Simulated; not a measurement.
Runs of the program on MoP. The structure is hexagonal, space group P-6m2 (No. 187). The conventional cell has a = 3.223 Å, b = 3.223 Å, c = 3.191 Å, α = 90.00°, β = 90.00°, γ = 120.00°. Around Mo (site symmetry -6m2) lie 6 P at 2.45 Å. Around P (site symmetry -6m2) lie 6 Mo at 2.45 Å.

```csv
task,level,spin,U,cell,k mesh,cutoff (eV),smearing,start of the occupations,double counting,hubbard projectors,basis error allowed,other keys,mesh quality,gap on the mesh (eV),pressure (GPa)
relaxation of cell and atoms,revPBE+U,off,Mo d U = 5.3 eV,relaxed from: atoms moved at random,10 × 10 × 8,-,cold 0.01 eV,auto,fll,ortho-atomic,0.0005 eV/atom,scf.occupations.method = cold; scf.occupations.width = 0.01,not flagged,none,0.0
density of states,PBEsol+D4,"collinear, random start",-,as given,10 × 10 × 8,275,fermi-dirac 0.15 eV,-,-,-,0.0005 eV/atom,-,not flagged,none,(a)
single point,PBE,off,-,as given,6 × 6 × 5,221,fermi-dirac 0.03 eV,-,-,-,0.003 eV/atom,-,coarse,none,2.9
single point,PBE,off,-,as given,10 × 10 × 8,254,fermi-dirac 0.05 eV,-,-,-,0.001 eV/atom,-,not flagged,none,2.6
single point,PBE,off,-,"atoms moved at random, drawn with an rms of 0.05 Å",10 × 10 × 8,264,fermi-dirac 0.05 eV,-,-,-,0.001 eV/atom,-,not flagged,none,2.8
single point,PBEsol+D3(BJ)+U,off,Mo d U = 6 eV,cell stretched,10 × 10 × 8,400,gaussian 0.05 eV,auto,fll,ortho-atomic,0.001 eV/atom,basis.ecutwfc = 400,not flagged,none,-25.0
```

Alike in all rows: potentials or basis all-electron LAPW, scalar-relativistic.

**Question.** Estimate the missing entries.

**Answer.** (a) -7.0.

Caveats: some runs use coarse meshes; U is the effective U less J, on atomic orbitals that reach past the spheres (some runs); U without spin polarisation on a metal has little footing (some runs); the U is typed as a test and isn't derived for this compound (some runs); pairwise dispersion overbinds metals, which lowers pressure and volume (some runs); the starting moments weren't kept (some runs).

A k mesh can miss the band edges, and the runs leave out spin-orbit coupling on Mo.

A gap of «none» marks a metal or a gap under the smearing width.

The runs don't all hold the same shells in valence.

Time and hardware: 6 timed runs behind this (inputs of 2 atoms) took 7 s to 18 min of wall time each (median 64 s), on one thread of various AMD EPYC and Intel Xeon processors. For example: PBE single point (3 runs), 7 s to 2.2 min each; PBEsol+D3(BJ)+U single point, 54 s; revPBE+U cell relaxation, 18 min. Launch command: `dft run input.yaml --threads 1 --pin off --max-ram 2560MiB --backend cpu --events-out ev --progress --plain --runs-dir out`. The times give a sense of scale, and aren't a controlled comparison. The hosts were shared, and the program was a development build.
